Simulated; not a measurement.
## CsO: stationary points along a deformation path

Method: DFT PBEsol, scalar-relativistic, plane waves, PAW. Settings: plane waves to 420 eV, k-mesh 8×8×8 (Γ-centred), Gaussian smearing 0.05 eV. No spin polarisation. Energies are free energies at this smearing, counted from the undisturbed cell; pressure is positive in compression.

The starting cell (as given, not relaxed at this level; it stands at -1.8 GPa, and it needn't be the usual structure):

```yaml
crystal:
  lattice:
    - [-2.16100, 3.21500, 3.75850]
    - [2.16100, -3.21500, 3.75850]
    - [2.16100, 3.21500, -3.75850]
  atoms:
    - { symbol: Cs, position: [0.25000, 0.25000, 0.00000] }
    - { symbol: Cs, position: [0.75000, 0.75000, 0.00000] }
    - { symbol: O, position: [0.62000, 0.00000, 0.62000] }
    - { symbol: O, position: [0.38000, 0.00000, 0.38000] }
```

At fixed volume and fractional coordinates, lengths along (0.000, 0.000, 1.000) are scaled against those across it; ρ is that ratio over its starting value. V = 26.113 Å³/atom. Δσ is the stress along the axis less the mean stress across it (compression positive).

```
    ρ  ΔE (meV/atom)  Δσ (GPa) space group
0.850           85.7      9.42         Immm
0.920           25.3      4.83         Immm
0.960            7.9      2.73         Immm
1.000            0.0      0.82         Immm
1.050            1.6     -1.45         Immm
1.100           14.6     -3.71         Immm
1.200           71.4     -8.44         Immm
```

Task: How does the stress give the slope of the energy, and where is the energy stationary?

Result: Along the path d ln(length) is 2/3 d ln ρ on the axis and −1/3 d ln ρ across it, so dE/d ln ρ = −(2/3) V Δσ: the energy falls with ρ where Δσ is positive. Δσ vanishes or changes sign between ρ = 1.000 and 1.050, a minimum (near 1.02 by linear interpolation). Pairs of stationary points between two samples would go unseen, and could change a minimum read from distant neighbours into a maximum.

Task: Integrate that slope from ρ = 1 to 1.200 by the trapezoid rule.

Result: With V/N in Å³ and 1 eV/Å³ = 160.2 GPa the slopes at ρ = 1.000, 1.050, 1.100, 1.200 are -89, 158, 403, 917 meV/atom per unit of ln ρ. The steps add 1.7 + 13.0 + 57.4 = 72.2 meV/atom, against 71.4 from the energies; the trapezoid rule misses the curvature of the slope within each step.

Forces appear on the atoms along this scan, and letting them relax would lower the energy and soften the response.

Time and hardware: 7 of the runs behind this (PBEsol single point; inputs of 4 atoms) needed 21 to 23 s of wall time each (median 22 s), on one thread (processor not recorded). The program was a development build.
